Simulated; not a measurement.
## Gradients in Bi₄Se₃ at several cell volumes

Reference cell: a structure deposited in the COD, its atoms then relaxed with PBE in this cell.

Space group R-3m:H (No. 166); a = 4.2700, c = 40.0000 Å, γ = 120.00°.

| site | Wyckoff | site symmetry | x | y | z |
| --- | --- | --- | --- | --- | --- |
| Bi1 | 6c | 3m | 0.0000 | 0.0000 | 0.1446 |
| Bi3 | 6c | 3m | 0.0000 | 0.0000 | 0.2873 |
| Se5 | 6c | 3m | 0.0000 | 0.0000 | 0.4177 |
| Se7 | 3a | -3m | 0.0000 | 0.0000 | 0.0000 |

One atom of each set is listed; the run and its k-mesh use a cell of 7 atoms with edges of 13.56, 13.56, 13.56 Å.

All values are calculated (DFT, PBE, plane waves and PAW, scalar-relativistic, 420 eV cutoff, Γ-centred 13×13×13 k-points, Fermi–Dirac smearing 0.05 eV), not measured.

The cell is scaled uniformly, and the ions relax again at each size.

Problem. How do the gradients (10²¹ V/m²) respond?

Solution. 

| V/V₀ | Bi1 V_zz (η) | Bi3 V_zz (η) | Se5 V_zz (η) | Se7 V_zz (η) |
| --- | --- | --- | --- | --- |
| 0.94 | 9.22 (0.00) | -3.74 (0.00) | -0.17 (0.00) | 3.71 (0.00) |
| 0.96 | 8.64 (0.00) | -3.90 (0.00) | -0.69 (0.00) | 3.75 (0.00) |
| 0.98 | 8.04 (0.00) | -4.32 (0.00) | -1.30 (0.00) | 3.40 (0.00) |
| 1.00 | 7.43 (0.00) | -4.75 (0.00) | -1.95 (0.00) | 2.97 (0.00) |
| 1.02 | 6.85 (0.00) | -5.16 (0.00) | -2.60 (0.00) | 2.52 (0.00) |
| 1.04 | 6.33 (0.00) | -5.43 (0.00) | -3.32 (0.00) | 2.22 (0.00) |
| 1.06 | 5.83 (0.00) | -5.77 (0.00) | -4.06 (0.00) | 1.77 (0.00) |

Logarithmic slopes d ln|V_zz|/d ln V over the series, for the sites that change steadily: Bi1 -3.9, Bi3 3.8, Se5 24.1. Point charges on a uniformly scaled lattice would give −1; atoms that shift within the cell as it changes, and charge that moves in the bonds, make the difference.

On Bi3 and Se7 the rows don't lie on one smooth curve; each relaxation stops at forces of about 0.02 eV/Å, which can cause such scatter.

With no gap above 0.1 eV, as in a metal, the gradients can converge slowly in k. Spin–orbit coupling is left out, which by the program's warning shifts gradients at and beside heavy atoms such as Bi by some per cent, and by up to a factor of two.

Time and hardware: 7 timed runs behind this (inputs of 7 atoms) took 3.1 to 5.5 min of wall time each (median 4.6 min), on one thread of Intel Xeon 6975P-C (Granite Rapids). Launch command: `dft run input.yaml --threads 1 --pin off --max-ram 3072MiB --backend cpu --events-out ev --progress --plain --runs-dir out`. The hosts were shared, and the program was a development build.
